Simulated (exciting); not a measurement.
# TiPd (Pm-3m) in exciting: equation of state, part 2 of 2

exciting sodium. The steps go on from the part before.

### 6 Equation of state, PBEsol, 16.40 Å³/atom (volume scaled by 1.02)

input.xml reads:

```xml
<input>
  <title>TiPd</title>
  <structure speciespath="./" tshift="false">
    <crystal scale="1">
      <basevect>6.049127117431 0.000000000000 0.000000000000</basevect>
      <basevect>0.000000000000 6.049127117431 0.000000000000</basevect>
      <basevect>0.000000000000 0.000000000000 6.049127117431</basevect>
    </crystal>
    <species speciesfile="Pd.xml" rmt="2.3">
      <atom coord="0.000000000000 0.000000000000 0.000000000000"/>
    </species>
    <species speciesfile="Ti.xml" rmt="2">
      <atom coord="0.500000000000 0.500000000000 0.500000000000"/>
    </species>
  </structure>
  <groundstate do="fromscratch" ngridk="8 8 8" rgkmax="9" gmaxvr="14" lmaxapw="10" lmaxmat="10" lmaxvr="8" xctype="GGA_PBE_SOL" stype="Fermi Dirac" swidth="0.00183747" nempty="18" ValenceRelativity="iora*" epsengy="1e-05" epspot="1e-05" maxscl="60" outputlevel="normal"/>
</input>
```

Potentials or basis: all-electron LAPW+lo, shipped species files, valence relativity iora*.

Command:

```
$ OMP_NUM_THREADS=1 exciting_smp
```

INFO.OUT:

```text
================================================================================
EXCITING SODIUM started
[... 10 lines left out ...]

 Lattice vectors (cartesian) :
      6.0491271174      0.0000000000      0.0000000000
      0.0000000000      6.0491271174      0.0000000000
      0.0000000000      0.0000000000      6.0491271174

 Reciprocal lattice vectors (cartesian) :
      1.0386928866      0.0000000000      0.0000000000
      0.0000000000      1.0386928866      0.0000000000
      0.0000000000      0.0000000000      1.0386928866

 Unit cell volume                           :     221.3492897756
 Brillouin zone volume                      :       1.1206280070

 Species :    1 (Pd)
     parameters loaded from                 :    Pd.xml
     name                                   :    palladium
     nuclear charge                         :     -46.00000000
     electronic charge                      :      46.00000000
     atomic mass                            :  193991.79260000
     muffin-tin radius                      :       2.30000000
     # of radial points in muffin-tin       :     350

     atomic positions (lattice) :
       1 :   0.00000000  0.00000000  0.00000000

 Species :    2 (Ti)
     parameters loaded from                 :    Ti.xml
     name                                   :    titanium
     nuclear charge                         :     -22.00000000
     electronic charge                      :      22.00000000
     atomic mass                            :   87256.20311000
     muffin-tin radius                      :       2.00000000
     # of radial points in muffin-tin       :     350

     atomic positions (lattice) :
       1 :   0.50000000  0.50000000  0.50000000

 Total number of atoms per unit cell        :       2

 Spin treatment                             :    spin-unpolarised

 Number of Bravais lattice symmetries       :      48
 Number of crystal symmetries               :      48

 k-point grid                               :       8    8    8
 Total number of k-points                   :      35
 k-point set is reduced with crystal symmetries

 R^MT_min * |G+k|_max (rgkmax)              :       9.00000000
 Species with R^MT_min                      :       2 (Ti)
 Maximum |G+k| for APW functions            :       4.50000000
 Maximum |G| for potential and density      :      14.00000000

 G-vector grid sizes                        :      27    27    27
 Total number of G-vectors                  :   10251

 Maximum angular momentum used for
     APW functions                          :      10
     computing H and O matrix elements      :      10
     potential and density                  :       8
     inner part of muffin-tin               :       2

 Total nuclear charge                       :     -68.00000000
 Total electronic charge                    :      68.00000000
 Total core charge                          :      38.00000000
 Total valence charge                       :      30.00000000

 Number of empty states                     :      18
 Total number of valence states             :      34

 Maximum Hamiltonian size                   :     386
 Maximum number of plane-waves              :     360
 Total number of local-orbitals             :      26

 Exchange-correlation type                  :      22
     PBEsol, Phys. Rev. Lett. 100, 136406 (2008)
     Generalised gradient approximation (GGA)

[... 20 lines left out ...]
+ SCF iteration number :    1                                                  +
++++++++++++++++++++++++++++++++++++++++++++++++++++++++++++++++++++++++++++++++
 Total energy                               :     -5847.02991693
 _______________________________________________________________
 Fermi energy                               :         0.39522821
 Kinetic energy                             :      6158.32284609
 Coulomb energy                             :    -11823.71861091
 Exchange energy                            :      -177.76994575
 Correlation energy                         :        -3.86420637
[... 475 lines left out ...]
 Electron charges :
     core                                   :        38.00000000
     core leakage                           :         0.00000013
     valence                                :        30.00000000
     interstitial                           :         4.27518410
     charge in muffin-tin spheres :
                  atom     1    Pd          :        44.30599131
                  atom     2    Ti          :        19.41882459
     total charge in muffin-tins            :        63.72481590
     total charge                           :        68.00000000

 RMS change in effective potential (target) :  0.361047E-08  ( 0.100000E-04)
 Absolute change in total energy   (target) :  0.456148E-05  ( 0.100000E-04)
 Charge distance                   (target) :  0.639516E-08  ( 0.100000E-04)

++++++++++++++++++++++++++++++++++++++++++++++++++++++++++++++++++++++++++++++++
| Convergency criteria checked for the last 2 iterations                       +
| Convergence targets achieved. Performing final SCF iteration                 +
++++++++++++++++++++++++++++++++++++++++++++++++++++++++++++++++++++++++++++++++
 Total energy                               :     -5897.51982543
 _______________________________________________________________
 Fermi energy                               :         0.36494368
 Kinetic energy                             :      6128.07843336
 Coulomb energy                             :    -11842.71247672
 Exchange energy                            :      -179.01109608
 Correlation energy                         :        -3.87468601

 DOS at Fermi energy (states/Ha/cell)       :        97.47558476

 Electron charges :
     core                                   :        38.00000000
     core leakage                           :         0.00000013
     valence                                :        30.00000000
     interstitial                           :         4.27518409
     charge in muffin-tin spheres :
                  atom     1    Pd          :        44.30599132
                  atom     2    Ti          :        19.41882460
     total charge in muffin-tins            :        63.72481591
     total charge                           :        68.00000000

++++++++++++++++++++++++++++++++++++++++++++++++++++++++++++++++++++++++++++++++
[... 12 lines left out ...]
| EXCITING SODIUM stopped                                                      =
================================================================================
```

LINENGY.OUT:

```text
Species :    1 (Pd), atom :    1
 APW functions :
  l =  0, order =  1 :   0.4725000000
  l =  1, order =  1 :   0.9925000000
  l =  2, order =  1 :   0.3225000000
  l =  3, order =  1 :   0.1500000000
  l =  3, order =  2 :   0.1500000000
  l =  4, order =  1 :   0.1500000000
[... 11 lines left out ...]
  l = 10, order =  1 :   0.1500000000
  l = 10, order =  2 :   0.1500000000
[... 35 lines left out ...]
 local-orbital functions :
  l.o. =  1, l =  0, order =  1 :    1.182500000
  l.o. =  1, l =  0, order =  2 :    1.182500000
  l.o. =  2, l =  1, order =  1 :  -0.8475000000
  l.o. =  2, l =  1, order =  2 :  -0.8475000000
  l.o. =  3, l =  2, order =  1 :   0.2800000000
  l.o. =  3, l =  2, order =  2 :   0.2800000000
  l.o. =  4, l =  0, order =  1 :    1.182500000
  l.o. =  4, l =  0, order =  2 :    1.182500000
  l.o. =  4, l =  0, order =  3 :   -1.732200000
  l.o. =  5, l =  1, order =  1 :  -0.8475000000
  l.o. =  5, l =  1, order =  2 :  -0.8475000000
  l.o. =  5, l =  1, order =  3 :  -0.8446500000
```

WARNINGS.OUT:

```text
Inversion symmetry is present. Consider using input%groundstate%solver%type = "inversionsymmetry"
```

Results:

```
Free energy                                       : -160479.7193 eV
Band gap on the k mesh                            : none (metal or under the smearing width)
All electrons inside the program's atomic spheres : Pd 44.31; Ti 19.42 (radii Pd 2.3, Ti 2.0 bohr)
```

Caveat: the log's total energy holds no entropy term; the free energy is that total less TS from the occupations.

### 7 Equation of state, PBEsol, 16.72 Å³/atom (volume scaled by 1.04)

Changes to input.xml since step 6:

```diff
@@ -4,5 +4,5 @@
     <crystal scale="1">
-      <basevect>6.049127117431 0.000000000000 0.000000000000</basevect>
-      <basevect>0.000000000000 6.049127117431 0.000000000000</basevect>
-      <basevect>0.000000000000 0.000000000000 6.049127117431</basevect>
+      <basevect>6.088408264222 0.000000000000 0.000000000000</basevect>
+      <basevect>0.000000000000 6.088408264222 0.000000000000</basevect>
+      <basevect>0.000000000000 0.000000000000 6.088408264222</basevect>
     </crystal>
```

Command:

```
$ OMP_NUM_THREADS=1 exciting_smp
```

Results (log left out):

```yaml
Free_energy: -160479.6772 eV
Band_gap_on_the_k_mesh: none (metal or under the smearing width)
All_electrons_inside_the_program's_atomic_spheres: Pd 44.29; Ti 19.41 (radii Pd 2.3, Ti 2.0 bohr)
```

Caveat: the log's total energy holds no entropy term; the free energy is that total less TS from the occupations.

### 8 Equation of state, PBEsol, 17.04 Å³/atom (volume scaled by 1.06)

Changes to input.xml since step 7:

```diff
@@ -4,5 +4,5 @@
     <crystal scale="1">
-      <basevect>6.088408264222 0.000000000000 0.000000000000</basevect>
-      <basevect>0.000000000000 6.088408264222 0.000000000000</basevect>
-      <basevect>0.000000000000 0.000000000000 6.088408264222</basevect>
+      <basevect>6.127188980355 0.000000000000 0.000000000000</basevect>
+      <basevect>0.000000000000 6.127188980355 0.000000000000</basevect>
+      <basevect>0.000000000000 0.000000000000 6.127188980355</basevect>
     </crystal>
```

Command:

```
$ OMP_NUM_THREADS=1 exciting_smp
```

The run converged. Its results:

| Property | Result |
| --- | --- |
| Free energy | -160479.6263 eV |
| Band gap on the k mesh | none (metal or under the smearing width) |
| All electrons inside the program's atomic spheres | Pd 44.28; Ti 19.40 (radii Pd 2.3, Ti 2.0 bohr) |

Caveat: the log's total energy holds no entropy term; the free energy is that total less TS from the occupations.

### 9 Equation of state, PBEsol

Potentials or basis: all-electron LAPW+lo, shipped species files, valence relativity iora*.

No new run: the results of the series are fitted here.

What came out:

- Equilibrium volume: 15.39 Å³/atom
- Bulk modulus: 163 GPa
- Pressure derivative of the bulk modulus: 3.7

Energy against volume, from the lowest point:
```
volume (Å³/atom)  energy (meV/atom)
          15.114               2.54
          15.436               0.00
          15.757               4.00
          16.079              14.56
          16.400              30.15
          16.722              51.18
          17.043              76.63
```
